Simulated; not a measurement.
Method: DFT PBE, scalar-relativistic, plane waves, PAW.

Settings: cutoff 420 eV, Γ-centred mesh 6×6×4 on the computed 6-atom cell, Gaussian smearing of 0.02 eV; no spin polarisation.

```
CELL_PARAMETERS angstrom
4.81200 0.00000 0.00000
0.00000 4.81200 0.00000
0.00000 0.00000 8.20200
ATOMIC_POSITIONS crystal
K 0.50000 0.00000 0.64560
K 0.00000 0.50000 0.35440
Mg 0.00000 0.00000 0.00000
Mg 0.50000 0.50000 0.00000
Sb 0.50000 0.00000 0.20010
Sb 0.00000 0.50000 0.79990
```

(1) Is this geometry at equilibrium? Which atom feels the largest force?

(2) Give all forces and the stress.

Answers

(1) It isn't. Atom 5 (Sb) feels (0.00, 0.00, 0.15) eV/Å, 0.146 eV/Å in size, and symmetry-related atoms feel the same size.

(2)
```csv
atom,Fx,Fy,Fz
K1,0.000,0.000,0.036
K2,0.000,0.000,-0.036
Mg3,0.000,0.000,0.000
Mg4,0.000,0.000,0.000
Sb5,0.000,0.000,0.146
Sb6,0.000,0.000,-0.146
```
Stress (GPa, compression positive):
```
0.73 0.00 0.00
0.00 0.73 0.00
0.00 0.00 0.92
```

Time and hardware: the PBE single point behind this (6 atoms in its input) needed 21 s (wall time) on one thread (processor not recorded). Command: `dft run input.yaml --threads 1 --pin off --max-ram 1331MiB --backend cpu --events-out ev --progress --plain --runs-dir out`. The program was a development build.
